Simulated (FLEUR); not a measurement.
BiBrO:

```
CELL_PARAMETERS angstrom
3.91600 0.00000 0.00000
0.00000 3.91600 0.00000
0.00000 0.00000 8.07700
ATOMIC_POSITIONS crystal
Bi 0.50000 0.00000 0.84600
Bi 0.00000 0.50000 0.15400
Br 0.50000 0.00000 0.34700
Br 0.00000 0.50000 0.65300
O 0.50000 0.50000 0.00000
O 0.00000 0.00000 0.00000
```

- Program: FLEUR MaX-R8.1 (later development tree)
- Task: single point
- Functional: PBEsol
- Potentials or basis: all-electron
- Basis: FLAPW
- Kmax: 4.65 1/bohr
- k mesh: 7 × 7 × 4
- Occupations: fermi-dirac, width 0.05 eV
- Spin: no spin polarisation
- Gmax: 14.4 1/bohr
- Muffin-tin radii: Bi 2.39, Br 2.66, O 1.55 bohr
- lmax: Bi 10, Br 10, O 8
- lnonsphr: Bi 10, Br 10, O 8
- Local orbitals a species: Bi 5, Br 5, O 3
- Max iterations: 60
- Mixing factor: 0.05
- Mixer: Anderson
- Mixer history: 15

On this cell: largest force 0.160 eV/Å; band gap on the k mesh 2.09 eV, indirect (least direct gap 2.28 eV).

The same run follows on a disturbed copy (atoms moved at random, drawn with an rms of 0.05 Å):

```
CELL_PARAMETERS angstrom
3.91600 0.00000 0.00000
0.00000 3.91600 0.00000
0.00000 0.00000 8.07700
ATOMIC_POSITIONS crystal
Bi 0.49895 0.99835 0.83958
Bi 0.00931 0.50260 0.14946
Br 0.51307 0.99770 0.34601
Br 0.00121 0.49586 0.65251
O 0.50133 0.50282 0.99471
O 0.01812 0.00391 0.99955
```

**Question.** What does the disturbed cell give?

**Answer.** The energy moves by +4.0 meV/atom; largest force 0.496 eV/Å; band gap on the k mesh 2.08 eV, indirect (least direct gap 2.29 eV).

Forces in eV/Å, atoms in the order of the input:
```
Bi   0.109  0.059  0.141
Bi  -0.039  0.008  0.236
Br  -0.064  0.028 -0.155
Br   0.098  0.046  0.055
O    0.301 -0.053 -0.003
O   -0.404 -0.088 -0.274
```

Caveats: spin-orbit coupling is left out, which as a rule narrows the gap of such compounds by several tenths of an eV; an odd mesh through Γ misses points on the zone boundary, where band edges often lie.

Of two timed runs behind this (PBEsol single point; inputs of 6 atoms), the shorter took 4 min of wall time and the longer 38 min, on 4 MPI ranks of Intel Xeon Platinum 8488C (Sapphire Rapids). Launch command: `inpgen -f crystal.txt -profile fastHighL; mpirun -n 4 fleur_MPI -pe_per_kpt 1`. The hosts were shared, so the times are rough.
